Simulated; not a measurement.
The system is InGaP2.

```xyz
4
Lattice="2.0274 1.1705 6.6343 -2.0274 1.1705 6.6343 0.0000 -2.3410 6.6343" Properties=species:S:1:pos:R:3 pbc="T T T"
In    0.0000    0.0000    9.9466
Ga    0.0000    0.0000   19.8987
P     0.0000    0.0000    7.3650
P     0.0000    0.0000   17.5231
```

The cell comes from a database or a generator and needn't be the stable form of this composition.

Base run:

```yaml
Program: an electronic-structure code
Functional: PBE0
Potentials_or_basis: built-in PAW
Cutoff: 420 eV
Density_cutoff: 1680 eV
k_mesh: 6 × 6 × 6
Occupations: fixed
Spin: no spin polarisation
```

Its results: band gap on the k mesh 1.94 eV, direct; largest force 0.097 eV/Å.

Question: The run is repeated on the same cell with these changes: functional from PBE0 to HSE06; level from pbe0 to hse06. What comes out?

Answer: Band gap on the k mesh 1.34 eV, direct; largest force 0.094 eV/Å.

Caveats: spin-orbit coupling is left out, which moves the levels of the heavy elements; the PAW data sets come from PBE, with cores solved anew for the run's functional, which leaves a small shift of forces and pressure.

Not every run made on this cell is shown here.

Wall-clock times with 4 atoms in the input: HSE06 band structure, 73 s; PBE0 band structure, 81 s. They ran on one NVIDIA H100 GPU, with 2 threads of AMD EPYC 7R13 (Zen 3). Each time covers all that its run computed. The hosts were shared, so the times are rough. The program was a development build.
